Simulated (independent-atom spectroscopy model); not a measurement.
# CaNiH₃: X-ray fluorescence

Material: CaNiH₃, density 3.775 g/cm³ (from a cell in the Crystallography Open Database). Calculated with the Sherman equation for a thick sample under monochromatic light: primary fluorescence only, ideal detector. Only a fixed set of main lines is modelled (Kα, Kβ; from Sc Lℓ, Lη, Lα, Lβ1-4,6,15, Lγ1-3; from Gd Mα and Mβ, which are rough), and Siegbahn partners within 80 eV are merged at their weighted mean. Lines under 1 keV or 0.3 % are left out.

Conditions: 40 keV photons, incidence 60°, take-off 40° from the surface.

| energy (keV) | assignment | relative intensity | depth (μm) |
| --- | --- | --- | --- |
| 3.690 | Ca Kα1,2 | 4.1 | 5.7 |
| 4.013 | Ca Kβ1,3 | 0.64 | 7.2 |
| 7.472 | Ni Kα1,2 | 100.0 | 14 |
| 8.265 | Ni Kβ1,3 | 17.7 | 19 |

The depth is the 1/e sampling depth of each line in this geometry.

**Question.** How do the shares of the listed intensity compare with the atomic fractions?

**Answer.** Ni: 96.1 % of the intensity, 20.0 % of the atoms; Ca: 3.9 % of the intensity, 20.0 % of the atoms. Excitation, fluorescence yield and absorption in the matrix differ from line to line. No peak is listed for H (not excited, outside the range or under the cut).
